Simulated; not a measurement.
# LDA, PBE, PBEsol and r²SCAN on TlCl

```
CELL_PARAMETERS angstrom
3.83400 0.00000 0.00000
0.00000 3.83400 0.00000
0.00000 0.00000 3.83400
ATOMIC_POSITIONS crystal
Tl 0.00000 0.00000 0.00000
Cl 0.50000 0.50000 0.50000
```

Atoms are numbered in the order listed.

The cell is COD entry 9008794, as deposited and not checked against the literature; nothing was relaxed. It is an old determination, and later ones may differ.

No spin–orbit coupling, which matters for the heavy atoms here.

One fixed cell is solved with several functionals by full-potential LAPW, scalar-relativistically. A positive pressure means that the functional wants a larger cell.

The runs use a Γ-centred 8×8×8 k mesh, Fermi–Dirac smearing of 0.02 eV, basis error target 0.5 meV/atom, no spin polarisation.

```
setting  P (GPa)  gap over the k mesh and a high-symmetry path (eV)  lowest level at Γ above −25 eV, from the valence-band top or, without a gap, the Fermi level (eV)
    PBE     1.29                                               2.08                                                                                             -13.79
    LDA        ?                                               1.86                                                                                             -13.69
 PBEsol    -1.34                                                  ?                                                                                             -13.77
 r²SCAN     0.10                                               2.50                                                                                             -14.42
```

(1) Give the missing entry: row "PBEsol", column "gap over the k mesh and a high-symmetry path (eV)".

(2) Give the missing entry: row "LDA", column "P (GPa)".

Answers

(1) 1.93.

(2) -3.15.

Cost: 4 timed runs behind this (inputs of 2 atoms) needed 7.1 to 11 s of wall time each, on one thread (processor not recorded). The program was a development build.
